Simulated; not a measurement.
# BiTe: one cell under several functionals, part 2 of 2

Aim: hold the geometry of BiTe and change the functional (LDA, PBEsol, r²SCAN), with LAPW and PAW, to see how pressure and electronic structure move. Some runs scale the volume too.

Several functionals; a database cell (COD).

## (7) PBEsol, PAW

Contents of input.yaml:

```yaml
crystal:
  lattice:
    - [0.0, 3.235, 3.235]
    - [3.235, 0.0, 3.235]
    - [3.235, 3.235, 0.0]
  atoms:
    - { symbol: Bi, position: [0.0, 0.0, 0.0] }
    - { symbol: Te, position: [0.5, 0.5, 0.5] }
kpoints:
  mp_grid: { grid: [10, 10, 10] }
  band_path:
    path:
      - [0.0, 0.0, 0.0]
      - [0.5, 0.0, 0.5]
      - [0.625, 0.25, 0.625]
      - [0.375, 0.375, 0.75]
      - [0.0, 0.0, 0.0]
      - [0.5, 0.5, 0.5]
      - [0.5, 0.25, 0.75]
      - [0.5, 0.0, 0.5]
    npoints: 5
scf:
  occupations: { method: fermi_dirac, width: 0.03 }
hamiltonian:
  xc: pbesol
  pseudopotentials: { kind: paw }
output:
  forces: true
  stress: true
  eigenvalues: true
  efg: { contact_densities: true }
```

Log (excerpt; [...] marks lines left out):

```text
Te, Bi: output.efg is read without spin–orbit coupling, which moves field gradients at and beside such atoms by some per cent and up to a factor of two; PAW files take it under magnetization.noncollinear and magnetization.spin_orbit
[...]
Pseudopotentials: kind: paw
Pseudopotential: Bi, paw, valence charge 15, recommended cutoff 420 eV (normal)
Pseudopotential: Te, paw, valence charge 16, recommended cutoff 420 eV (normal)
Functional definition: PBEsol
[...]
Crystal: 2 atoms, lattice volume = 67.710 Å³
Basis set: ecut = 420 eV, 1363 PW (Γ), exchange–correlation on 64×64×64 points (8 copies of the dense FFT grid, shifted against one another)
Bands: 20, of which v1, the nominal top of the filled ones, is band 16 counted from 1 (15 counted from 0)
Symmetry: 48 space group operations
Space group: Fm-3m (ITA 225), of the structure as read, at distance tolerance 4.1e-5 Å
k-points: 47 of 1000
[...]
  atom   2  Te     0.00000000    -0.00000000    -0.00000000
[...]
--- Stress (GPa, compression-positive) ---
       -1.670742       0.000000       0.000000
       -0.000000      -1.670742       0.000000
       -0.000000      -0.000000      -1.670742
  P = ⅓ Tr σ = -1.6707 GPa (-16.707 kbar)
--- PAW observables at the nuclei: V_zz in 10²¹ V/m², potentials from the cell's mean, atoms counted from 1 ---
  atom   1  Bi V_zz =    -0.000000   η = 0.0000   by run symmetry: forbidden
            electrostatic potential = -17829.585161 V   contact ρ = 17884029.759467 e/Å³
  atom   2  Te V_zz =    +0.000000   η = 0.0000   by run symmetry: forbidden
            electrostatic potential = -8648.833717 V   contact ρ = 1466692.525472 e/Å³
--- Band table (eV; the first three rows and the last of 47) ---
  k-point 0: bands = ["-27.5367", "-27.5367", "-27.5349", "-27.5349", "-27.5349", "-13.4167", "-13.4167", "-13.4117", "-13.4117", "-13.4117", "-3.8720", "1.5203", "7.1279", "7.1279", "7.1279", "11.8077", "11.8077", "11.8077", "14.3160", "14.3160"]
[...]
```

It took 6.4 s on 1 thread, shared host.

In short: pressure -1.67 GPa; no gap.

## (8) PBEsol, LAPW, volume × 0.96

Contents of input.yaml:

```yaml
crystal:
  lattice:
    - [0.0, 3.1912784242, 3.1912784242]
    - [3.1912784242, 0.0, 3.1912784242]
    - [3.1912784242, 3.1912784242, 0.0]
  atoms:
    - { symbol: Bi, position: [0.0, 0.0, 0.0] }
    - { symbol: Te, position: [0.5, 0.5, 0.5] }
kpoints:
  mp_grid: { grid: [10, 10, 10] }
scf:
  occupations: { method: fermi_dirac, width: 0.03 }
hamiltonian:
  xc: pbesol
  pseudopotentials: { kind: all_electron, lapw: { basis_error: 0.00025 } }
output:
  forces: true
  stress: true
  eigenvalues: true
```

Log (excerpt; [...] marks lines left out):

```text
LAPW: plane waves up to 7.510 Å⁻¹, error target 2.5e-4 eV per atom; small_component_spin mean_spin; Te in spheres of 1.568 Å, 24 of its electrons in bands, Dirac shells []; Bi in spheres of 1.623 Å, 37 of its electrons in bands, Dirac shells []
[...]
Pseudopotentials: kind: all_electron
Pseudopotential: Bi, LAPW, valence charge 37, Koelling and Harmon's equation, gaussian nucleus
Pseudopotential: Te, LAPW, valence charge 24, Koelling and Harmon's equation, gaussian nucleus
Functional definition: PBEsol
[...]
Crystal: 2 atoms, lattice volume = 65.002 Å³
Basis set: ecut = 214.90729167262876 eV, 459 PW (Γ), exchange–correlation at level 2
Bands: 37, of which v1, the nominal top of the filled ones, is band 31 counted from 1 (30 counted from 0)
Symmetry: 48 space group operations
Space group: Fm-3m (ITA 225), of the structure as read, at distance tolerance 4.0e-5 Å
k-points: 47 of 1000
[...]
SCF iter   1: F=—  HF=-770357.590344 eV  |F-HF|=—  |Δ(HF+E_count)|=         —  Δρ=9.23e-3  dr2=9.24e-2  ethr=1.52e-4  ⟨swp⟩=3.0  Hψ=11075  notcnv=0
[...]
SCF iter   7: F=-770357.566319 eV  HF=-770357.566319 eV  |F-HF|=1.29e-8  |Δ(HF+E_count)|=   6.74e-8  Δρ=6.84e-6  dr2=4.22e-8  ethr=7.51e-10  ⟨swp⟩=2.0  Hψ=5109  notcnv=0
[...]
SCF converged after 7 iterations
Free energy (F): -770357.566319 eV
[...]
E sigma→0 (E₀):  -770357.563624 eV
Entropy (-TS):   -0.005391 eV (-2.696 meV/atom)
Fermi energy:    13.293888 eV
[...]
--- Forces (eV/Å), atoms counted from 1 ---
  atom   1  Bi     0.00000000    -0.00000000     0.00000000
  atom   2  Te    -0.00000000     0.00000000     0.00000000
[...]
--- Stress (GPa, compression-positive) ---
        0.412150       0.000000       0.000000
        0.000000       0.412150      -0.000000
        0.000000      -0.000000       0.412150
  P = ⅓ Tr σ = 0.4122 GPa (4.122 kbar)
--- Band table (eV; the first three rows and the last of 47) ---
[...]
```

It took 16 s on 1 thread, shared host.

In short: pressure 0.41 GPa; no gap.

## (9) PBEsol, PAW, volume × 0.96

input.yaml: that of step 8 with these lines changed.

```diff
@@ -14,3 +14,3 @@
   xc: pbesol
-  pseudopotentials: { kind: all_electron, lapw: { basis_error: 0.00025 } }
+  pseudopotentials: { kind: paw }
 output:
@@ -19 +19,2 @@
   eigenvalues: true
+  efg: { contact_densities: true }
```

Log (excerpt; [...] marks lines left out):

```text
Te, Bi: output.efg is read without spin–orbit coupling, which moves field gradients at and beside such atoms by some per cent and up to a factor of two; PAW files take it under magnetization.noncollinear and magnetization.spin_orbit
[...]
Pseudopotentials: kind: paw
Pseudopotential: Bi, paw, valence charge 15, recommended cutoff 420 eV (normal)
Pseudopotential: Te, paw, valence charge 16, recommended cutoff 420 eV (normal)
Functional definition: PBEsol
[...]
Crystal: 2 atoms, lattice volume = 65.002 Å³
Basis set: ecut = 420 eV, 1243 PW (Γ), exchange–correlation on 64×64×64 points (8 copies of the dense FFT grid, shifted against one another)
Bands: 20, of which v1, the nominal top of the filled ones, is band 16 counted from 1 (15 counted from 0)
Symmetry: 48 space group operations
Space group: Fm-3m (ITA 225), of the structure as read, at distance tolerance 4.0e-5 Å
k-points: 47 of 1000
[...]
  atom   2  Te     0.00000000    -0.00000000    -0.00000000
[...]
--- Stress (GPa, compression-positive) ---
        0.394077      -0.000000       0.000000
       -0.000000       0.394077      -0.000000
       -0.000000      -0.000000       0.394077
  P = ⅓ Tr σ = 0.3941 GPa (3.941 kbar)
--- PAW observables at the nuclei: V_zz in 10²¹ V/m², potentials from the cell's mean, atoms counted from 1 ---
  atom   1  Bi V_zz =    +0.000000   η = 0.0000   by run symmetry: forbidden
            electrostatic potential = -17830.357623 V   contact ρ = 17884025.873210 e/Å³
  atom   2  Te V_zz =    -0.000000   η = 0.0000   by run symmetry: forbidden
            electrostatic potential = -8649.537920 V   contact ρ = 1466692.391930 e/Å³
--- Band table (eV; the first three rows and the last of 47) ---
  k-point 0: bands = ["-26.9788", "-26.9788", "-26.9760", "-26.9760", "-26.9760", "-12.8011", "-12.8011", "-12.7937", "-12.7937", "-12.7937", "-3.5285", "2.3107", "7.6524", "7.6524", "7.6524", "12.5293", "12.5293", "12.5293", "14.8885", "14.8885"]
[...]
```

It took 5.3 s on 1 thread, shared host.

This run gives: pressure 0.39 GPa; no gap.

## (10) r²SCAN, LAPW

Contents of input.yaml:

```yaml
crystal:
  lattice:
    - [0.0, 3.235, 3.235]
    - [3.235, 0.0, 3.235]
    - [3.235, 3.235, 0.0]
  atoms:
    - { symbol: Bi, position: [0.0, 0.0, 0.0] }
    - { symbol: Te, position: [0.5, 0.5, 0.5] }
kpoints:
  mp_grid: { grid: [10, 10, 10] }
  band_path:
    path:
      - [0.0, 0.0, 0.0]
      - [0.5, 0.0, 0.5]
      - [0.625, 0.25, 0.625]
      - [0.375, 0.375, 0.75]
      - [0.0, 0.0, 0.0]
      - [0.5, 0.5, 0.5]
      - [0.5, 0.25, 0.75]
      - [0.5, 0.0, 0.5]
    npoints: 5
scf:
  occupations: { method: fermi_dirac, width: 0.03 }
hamiltonian:
  xc: r2scan
  pseudopotentials: { kind: all_electron, lapw: { basis_error: 0.00025 } }
output:
  forces: true
  stress: true
  eigenvalues: true
```

Log (excerpt; [...] marks lines left out):

```text
LAPW: plane waves up to 7.375 Å⁻¹, error target 2.5e-4 eV per atom; small_component_spin mean_spin; Te in spheres of 1.589 Å, 24 of its electrons in bands, Dirac shells []; Bi in spheres of 1.646 Å, 37 of its electrons in bands, Dirac shells []
[...]
Pseudopotentials: kind: all_electron
Pseudopotential: Bi, LAPW, valence charge 37, Koelling and Harmon's equation, gaussian nucleus
Pseudopotential: Te, LAPW, valence charge 24, Koelling and Harmon's equation, gaussian nucleus
Functional definition: r2SCAN
[...]
Crystal: 2 atoms, lattice volume = 67.710 Å³
Basis set: ecut = 207.25120216868518 eV, 459 PW (Γ), exchange–correlation at level 3
Bands: 37, of which v1, the nominal top of the filled ones, is band 31 counted from 1 (30 counted from 0)
Symmetry: 48 space group operations
Space group: Fm-3m (ITA 225), of the structure as read, at distance tolerance 4.1e-5 Å
k-points: 47 of 1000
[...]
the basis was enlarged: its passes take 1.2 MiB over the memory plan, 1 of 1 planned eigensolver slots
[...]
SCF iter   8: F=-770685.885397 eV  HF=-770685.885397 eV  |F-HF|=1.40e-9  |Δ(HF+E_count)|=   2.00e-8  Δρ=1.99e-6  dr2=3.58e-9  dr2_τ=1.79e-8  ethr=9.15e-11  ⟨swp⟩=3.0  Hψ=5261  notcnv=0
[...]
NSCF: frozen V_eff on 36 k-points
SCF converged after 8 iterations
Free energy (F): -770685.885397 eV
[...]
E sigma→0 (E₀):  -770685.882938 eV
Entropy (-TS):   -0.004916 eV (-2.458 meV/atom)
Fermi energy:    12.691884 eV
[...]
--- Forces (eV/Å), atoms counted from 1 ---
  atom   1  Bi     0.00000000    -0.00000000     0.00000000
  atom   2  Te    -0.00000000     0.00000000    -0.00000000
[...]
--- Stress (GPa, compression-positive) ---
        0.025303       0.000000      -0.000000
        0.000000       0.025303       0.000000
       -0.000000       0.000000       0.025303
  P = ⅓ Tr σ = 0.0253 GPa (0.253 kbar)
--- Band table (eV; the first three rows and the last of 47) ---
[...]
```

Run time: 27 s. Hardware: 1 thread, shared host.

In short: pressure 0.03 GPa; no gap.

## (11) r²SCAN, PAW

input.yaml: that of step 10 with these lines changed.

```diff
@@ -25,3 +25,3 @@
   xc: r2scan
-  pseudopotentials: { kind: all_electron, lapw: { basis_error: 0.00025 } }
+  pseudopotentials: { kind: paw }
 output:
@@ -30 +30,2 @@
   eigenvalues: true
+  efg: { contact_densities: true }
```

Log (excerpt; [...] marks lines left out):

```text
Te, Bi: output.efg is read without spin–orbit coupling, which moves field gradients at and beside such atoms by some per cent and up to a factor of two; PAW files take it under magnetization.noncollinear and magnetization.spin_orbit
[...]
Pseudopotentials: kind: paw
Pseudopotential: Bi, paw, valence charge 15, recommended cutoff 500 eV (meta_gga)
Pseudopotential: Te, paw, valence charge 16, recommended cutoff 500 eV (meta_gga)
Functional definition: r2SCAN
[...]
Crystal: 2 atoms, lattice volume = 67.710 Å³
Basis set: ecut = 500 eV, 1759 PW (Γ), exchange–correlation on 144×144×144 points (64 copies of the dense FFT grid, shifted against one another)
Bands: 20, of which v1, the nominal top of the filled ones, is band 16 counted from 1 (15 counted from 0)
Symmetry: 48 space group operations
Space group: Fm-3m (ITA 225), of the structure as read, at distance tolerance 4.1e-5 Å
[...]
  atom   2  Te     0.00000000     0.00000000     0.00000000
[...]
--- Stress (GPa, compression-positive) ---
        0.016510       0.000000      -0.000000
        0.000000       0.016510       0.000000
        0.000000       0.000000       0.016510
  P = ⅓ Tr σ = 0.0165 GPa (0.165 kbar)
--- PAW observables at the nuclei: V_zz in 10²¹ V/m², potentials from the cell's mean, atoms counted from 1 ---
  atom   1  Bi V_zz =    +0.000000   η = 0.0000   by run symmetry: forbidden
            electrostatic potential = -17829.747486 V   contact ρ = 17898912.304087 e/Å³
  atom   2  Te V_zz =    -0.000000   η = 0.0000   by run symmetry: forbidden
            electrostatic potential = -8648.929107 V   contact ρ = 1467853.521928 e/Å³
--- Band table (eV; the first three rows and the last of 47) ---
  k-point 0: bands = ["-28.4702", "-28.4702", "-28.4674", "-28.4674", "-28.4674", "-14.2364", "-14.2364", "-14.2336", "-14.2336", "-14.2336", "-4.3773", "1.4784", "6.9649", "6.9649", "6.9649", "12.0099", "12.0099", "12.0099", "14.7871", "14.7871"]
[...]
```

It took 12 s on 1 thread, shared host.

Result: pressure 0.02 GPa; no gap.

## (12) Comparison

```
                        run  pressure (GPa)  SCF cycles, all passes
                  LDA, LAPW           -2.76                       7
                   LDA, PAW           -2.78                       6
   LDA, LAPW, volume × 0.96           -0.78                       7
    LDA, PAW, volume × 0.96           -0.80                       7
               PBEsol, LAPW           -1.65                       7
                PBEsol, PAW           -1.67                       6
PBEsol, LAPW, volume × 0.96            0.41                       7
 PBEsol, PAW, volume × 0.96            0.39                       6
               r²SCAN, LAPW            0.03                       8
                r²SCAN, PAW            0.02                       6
```

## (13) Outcome

What follows sums up all 2 parts.

| quantity | value |
| --- | --- |
| pressure, LDA (LAPW) | -2.76 GPa |
| pressure, PBEsol (LAPW) | -1.65 GPa |
| pressure, r²SCAN (LAPW) | 0.03 GPa |
| pressure, LDA, LAPW, volume × 0.96 | -0.78 GPa |
| pressure, PBEsol, LAPW, volume × 0.96 | 0.41 GPa |

What this shows: At the same cell the pressure rises in the order LDA (-2.8 GPa) < PBEsol (-1.7 GPa) < r²SCAN (0.0 GPa) (LAPW): the lower it is, the smaller the cell that the functional wants. A straight line through the two LDA volumes puts zero pressure near 31.97 Å³/atom. A straight line through the two PBEsol volumes puts zero pressure near 32.77 Å³/atom. Over the pairs set side by side here (LDA, LDA, PBEsol, PBEsol, r²SCAN), PAW stays within 0.02 GPa of LAPW. Spin-orbit coupling is left out, though the cell holds Bi; in elements this heavy it can shift bands and gaps by tenths of an eV.
